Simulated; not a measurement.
## Epitaxial strain in Zr$_{2}$Au: moduli and critical thickness

All numbers below come from DFT r2SCAN, scalar-relativistic, plane waves, PAW. Settings: 500 eV cutoff, 12×12×4 k-mesh, Gaussian smearing of 0.10 eV, no spin polarisation.

Starting point, cell and atoms relaxed:

```yaml
crystal:
  lattice:
    - [3.29682, 0.00000, 0.00000]
    - [0.00000, 3.29682, 0.00000]
    - [0.00000, 0.00000, 11.66636]
  atoms:
    - { symbol: Zr, position: [0.00000, 0.00000, 0.34012] }
    - { symbol: Zr, position: [0.50000, 0.50000, 0.15988] }
    - { symbol: Zr, position: [0.50000, 0.50000, 0.84012] }
    - { symbol: Zr, position: [0.00000, 0.00000, 0.65988] }
    - { symbol: Au, position: [0.00000, 0.00000, 0.00000] }
    - { symbol: Au, position: [0.50000, 0.50000, 0.50000] }
```

The a-b plane is strained alike in both directions, as on a substrate, while c and the atoms relax within the symmetry that the strain leaves. Stress is positive in compression; energies are free energies at the smearing used, per atom. In a metal the modulus and the response of c depend on the k mesh and the smearing, and in simple metals such as Al they can be off by tens of per cent.

Spin–orbit coupling is left out, which can shift energies with elements as heavy as these.

| strain (%) | c (Å) | σ in plane (GPa) | ΔE (meV/atom) |
| --- | --- | --- | --- |
| -1.5 | 11.9281 | 1.53 | 3.00 |
| +0.0 | 11.6664 | 0.03 | 0.00 |
| +1.5 | 11.4261 | -1.68 | 3.41 |

Get the biaxial modulus twice, from the stresses and from the energies of the innermost pair.

From stress: M = −Δσ/Δε = (1.53 − (-1.68)) / 0.030 = 107 GPa. Two in-plane directions each store σε/2, so the energy density is Mε²: M = (mean ΔE)/(V ε²) = 3.21 meV / (21.134 Å³ × 0.015²) × 0.16022 GPa Å³/meV = 108 GPa. The two agree.

How does c respond, and up to what thickness can a film with 1 % or 2 % misfit stay coherent on a thick substrate?

c answers with ε_c = −1.43 ε. In an isotropic solid that ratio is 2ν/(1 − ν), so ν = r/(2 + r) = 0.42. A film of thickness h stores Mε²h per area, 10.7 mJ/m² per nm at 1 %. The Matthews–Blakeslee balance for pure edge misfit dislocations, h = b/(8πf(1 + ν)) × (ln(h/b) + 1), with b taken as the in-plane vector a = 3.30 Å, solved by iteration, gives 3.0 nm at f = 1 % and 1.0 nm at 2 %. This is an isotropic estimate in which the moduli cancel; the real Burgers vector, glide system, anisotropy and slow kinetics can shift it by a factor of a few, mostly upward.

Wall time of the runs with 6 atoms in the input, where recorded: r2SCAN single point, 83 s; r2SCAN cell relaxation (2 runs), 6.1 to 7 min each. They ran on one thread of Arm Neoverse V1. Launch command: `dft run input.yaml --threads 1 --pin off --max-ram 2560MiB --backend cpu --events-out ev --progress --plain --runs-dir out`. The times give a sense of scale, and aren't a controlled comparison. The hosts were shared, and the program was a development build.
